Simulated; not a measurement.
**Stiffness of KF from strained cells**

```
CELL_PARAMETERS angstrom
0.00000 2.65441 2.65441
2.65441 0.00000 2.65441
2.65441 2.65441 0.00000
ATOMIC_POSITIONS crystal
K 0.00000 0.00000 0.00000
F 0.50000 0.50000 0.50000
```

Atoms are numbered in the order listed.

The cell is the one relaxed in the Materials Project (mp-463), not relaxed further here; entries there can be hypothetical.

Theory: DFT, r2SCAN, all-electron LAPW, scalar-relativistic.

Settings: a Γ-centred 9×9×9 k mesh, Fermi–Dirac smearing of 0.02 eV, basis error target 0.25 meV/atom, no spin polarisation.

The unstrained cell is at 0.18 GPa. Large strains and very small stresses are left out. Each strain is applied once, with fractional coordinates held (clamped ions), and σ below is the change of stress, positive in tension. One finite strain gives stress–strain coefficients at this pressure with an error of the order of the strain times third-order constants, a few per cent for each per cent of strain.

Question: With xy engineering shear strain of +3 %, the run gives σxy = 0.37 GPa and γxy = 2εxy = 0.0300. Which stiffness follows?

Answer: C44 (clamped ions) = σxy/γxy = 12 GPa.

Timing: of two timed runs behind this (inputs of 2 atoms), the shorter took 12 s of wall time and the longer 23 s, on one thread (processor not recorded). The program was a development build.
